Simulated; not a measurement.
## Moving the functional in AuBi

```cif
data_structure
_symmetry_space_group_name_H-M 'C2/m'
_symmetry_Int_Tables_number 12
_cell_length_a 4.4463
_cell_length_b 4.4019
_cell_length_c 5.7060
_cell_angle_alpha 90.000
_cell_angle_beta 91.664
_cell_angle_gamma 90.000
_cell_volume 111.63
loop_
_atom_site_label
_atom_site_type_symbol
_atom_site_symmetry_multiplicity
_atom_site_Wyckoff_symbol
_atom_site_fract_x
_atom_site_fract_y
_atom_site_fract_z
_atom_site_occupancy
Bi1 Bi 2 c 0.00000 0.00000 0.50000 1
Au1 Au 2 a 0.00000 0.00000 0.00000 1
```

The cell comes from a database or a generator and needn't be the stable form of this composition.

Kept alike: task band structure; k mesh 9 × 9 × 5; occupations fermi-dirac, width 0.05 eV; no spin polarisation. Program: an electronic-structure code, all-electron LAPW, scalar-relativistic. The mesh is that of the run's cell of 2 atoms. No spin-orbit coupling.

```csv
functional,pressure (GPa)
BLYP,4.67
LDA,-5.59
PBE,0.14
PBEsol,-3.61
RPBE,2.21
revPBE,1.63
```

Pressure is positive in compression. For a metal such a mesh leaves the last digits unconverged.

**Question.** What does the functional change here?

**Answer.** The pressure runs from -5.59 (LDA) to 4.67 GPa (BLYP). From PBE: BLYP +4.53; LDA -5.73; PBEsol -3.75; RPBE +2.07; revPBE +1.49. A positive pressure means that the functional's own cell is larger than the one given, a negative one that it is smaller.

Wall times with 2 atoms in the input: LDA band structure, 71 s; PBE band structure, 71 s; revPBE band structure, 71 s; RPBE band structure, 71 s; PBEsol band structure, 71 s; BLYP band structure, 73 s. They ran on one thread of Arm Neoverse V1. The times give a sense of scale, and aren't a controlled comparison. The hosts were shared, so the times are rough. The program was a development build.
